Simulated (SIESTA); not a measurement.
The system is MnPt3.

```
Pt Mn
1.0
     3.90000    0.00000    0.00000
     0.00000    3.90000    0.00000
     0.00000    0.00000    3.90000
Pt Mn
3 1
Cartesian
  1.9500 1.9500 0.0000
  1.9500 0.0000 1.9500
  0.0000 1.9500 1.9500
  0.0000 0.0000 0.0000
```

Base run:

```yaml
Program: SIESTA 5.4.2
Functional: PBEsol
Potentials_or_basis: PseudoDojo 0.4 standard (PBEsol files)
Basis: SZP (energy shift 0.003 Ry)
Grid_cutoff: 800 Ry
Energy_shift: 0.003 Ry
k_mesh: 7 × 7 × 7
Occupations: fermi-dirac, width 0.05 eV
Spin: collinear spin, ferromagnetic start
Starting_moments: "[0.0, 0.0, 0.0, 4.0] μB"
```

Its results: band gap on the k mesh none (metal or under the smearing width); pressure 1.1 GPa; net moment 4.20 μB per cell; site moments Pt +0.02; Mn +4.15 μB.

Q: The run is repeated on the same cell with these changes: basis from SZP (energy shift 0.003 Ry) to DZP (energy shift 0.003 Ry; two zetas on semicore shells). What comes out?

A: Band gap on the k mesh none (metal or under the smearing width); pressure -3.6 GPa; net moment 4.21 μB per cell; site moments Pt +0.04; Mn +4.09 μB.

Caveats: short orbitals over semicore shells can move pressures by several GPa; spin-orbit coupling is left out, which moves the levels of the heavy elements; the basis of atomic orbitals isn't converged, which shifts pressures, moduli and gaps.

Cost: of two timed runs behind this (PBEsol band structure; inputs of 4 atoms), the shorter needed 2.2 min of wall time and the longer 3.2 min, on one thread of Arm Neoverse V2. Launch command: `siesta MnPt3.fdf > MnPt3.out 2>&1`. The hosts were shared with other jobs, which can slow a run.
